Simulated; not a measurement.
## Stress against strain in ZnO

```yaml
crystal:
  lattice:
    - [3.24940, 0.00000, 0.00000]
    - [-1.62470, 2.81406, 0.00000]
    - [0.00000, 0.00000, 5.20380]
  atoms:
    - { symbol: Zn, position: [0.33333, 0.66667, 0.00000] }
    - { symbol: Zn, position: [0.66667, 0.33333, 0.50000] }
    - { symbol: O, position: [0.33333, 0.66667, 0.38210] }
    - { symbol: O, position: [0.66667, 0.33333, 0.88210] }
```

Atom numbers follow the list: Zn1, Zn2, O3, O4.

The structure is an experimental refinement, used without relaxation.

Computed with DFT, PBE, all-electron LAPW, scalar-relativistic.

Numerical set-up: a Γ-centred 11×11×6 k mesh, Fermi–Dirac smearing of 0.02 eV, basis error target 0.5 meV/atom, no spin polarisation.

The strain is applied along the Cartesian axes of the cell as listed (the other components stay zero). Fractional coordinates are held (clamped ions).

σ is the change of stress from the unstrained cell, whose pressure is 4.85 GPa (positive in compression); in σ tension is positive, so slopes are stress–strain coefficients at that pressure.

Only quantities that a quadratic follows smoothly over the whole series are listed; rougher ones are left out.

```tsv
εzz	σzz (GPa)	σxx (GPa)
-0.0300	-10.17	-2.42
-0.0200	-6.45	-1.57
-0.0100	-3.08	-0.76
0.0000	0.00	0.00
0.0100	2.80	0.72
0.0300	7.64	2.06
```

Problem. Fit the series and read off the stiffness at zero strain.

Solution. Least-squares fits y = p0 + p1 x + p2 x² to the rows give σzz (GPa): p1 = 296, p2 = -1400; σxx (GPa): p1 = 74.6, p2 = -200. So C33 = 296 GPa and C13 = 75 GPa, for these axes.

Problem. One run, at εzz = 0.0200, is withheld. Predict its row.

Solution. The fits give 5.37, 1.41; the run gave 5.34, 1.41.

Cost: 7 timed runs behind this (inputs of 4 atoms) needed 48 to 92 s of wall time each (median 65 s), on one thread of Intel Xeon 6975P-C (Granite Rapids) or Intel Xeon Platinum 8488C (Sapphire Rapids), where recorded. Some hosts were shared, so the times are rough. The program was a development build.
